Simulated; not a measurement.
YAl3:

```xyz
4
Lattice="4.2400 0.0000 0.0000 0.0000 4.2400 0.0000 0.0000 0.0000 4.2400" Properties=species:S:1:pos:R:3 pbc="T T T"
Y     0.0000    0.0000    0.0000
Al    2.1200    0.0000    2.1200
Al    2.1200    2.1200    0.0000
Al    0.0000    2.1200    2.1200
```

The cell comes from a database or a generator and needn't be the stable form of this composition.

| Item | Value |
| --- | --- |
| Program | unnamed code |
| Task | single point |
| Functional | PBE |
| Potentials or basis | built-in PAW |
| Cutoff | 420 eV (not typed: the program's choice for these potentials) |
| k mesh | 6 × 6 × 6 |
| Occupations | fermi-dirac, width 0.05 eV |
| Spin | no spin polarisation |

On this cell: pressure 1.1 GPa; largest force zero by symmetry; band gap on the k mesh none (metal or under the smearing width).

The same run follows on a disturbed copy (atoms moved at random, drawn with an rms of 0.05 Å):

```
CELL_PARAMETERS angstrom
4.24003 0.00000 0.00000
0.00000 4.24003 0.00000
0.00000 0.00000 4.24003
ATOMIC_POSITIONS crystal
Y 0.01190 0.00439 0.00117
Al 0.50552 0.99747 0.51107
Al 0.51612 0.49253 0.99970
Al 0.01138 0.48999 0.49632
```

Task: What changes?

Result: The energy (extrapolated to zero smearing) moves by +6.6 meV/atom; pressure 1.3 GPa; largest force 0.577 eV/Å; band gap on the k mesh none (metal or under the smearing width).

Forces on the atoms (eV/Å):
```
Y   -0.046 -0.566  0.101
Al   0.162 -0.038 -0.261
Al  -0.112  0.270  0.040
Al  -0.004  0.335  0.120
```

Stress tensor (GPa, compression positive):
```
 1.26 -0.06 -0.04
-0.06  1.27  0.08
-0.04  0.08  1.30
```

Of two timed runs behind this (PBE single point; inputs of 4 atoms), the shorter took 1.1 s of wall time and the longer 8 s, on 2 threads of Arm Neoverse V1. Launch command: `dft run input.yaml --threads 2 --pin off --max-ram 5120MiB --backend cpu --events-out ev --progress --plain --runs-dir out`. The hosts were shared, so the times are rough. The program was a development build.
